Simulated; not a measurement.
## MnIr: the effect of functional

The system is MnIr.

```
Ir Mn
1.0
     2.77936    0.00000    0.00000
     0.00000    2.77936    0.00000
     0.00000    0.00000    3.71445
Ir Mn
1 1
Cartesian
  0.0000 0.0000 0.0000
  1.3897 1.3897 1.8572
```

The cell isn't the ideal one: volume scaled by 1.06.

Alike in all runs:

| Quantity | Value |
| --- | --- |
| Program | unnamed code |
| Task | single point |
| Potentials or basis | all-electron LAPW, scalar-relativistic |
| Cutoff | 267 eV (chosen from the basis error) |
| Basis error allowed | 0.001 eV/atom |
| k mesh | 10 × 10 × 7 |
| Occupations | fermi-dirac, width 0.05 eV |
| Spin | collinear spin, ferromagnetic start |
| Starting moments | [0.6, 4.0] μB |

| functional | pressure (GPa) | moment (μB) |
| --- | --- | --- |
| LDA | -28.3 | 2.54 |
| PBEsol | -18.8 | 2.90 |
| r2SCAN | ? | ? |

Q: What does the run with functional r2SCAN give?

A: Pressure -6.9 GPa; moment 3.34 μB.

Caveats: the starting moments weren't kept.

Wall times with 2 atoms in the input: PBEsol single point, 34 s; r2SCAN single point, 61 s; LDA single point, 1.7 min. They ran on 2 threads of Arm Neoverse V2. Each time covers all that its run computed. The hosts were shared, so the times are rough. The program was a development build.
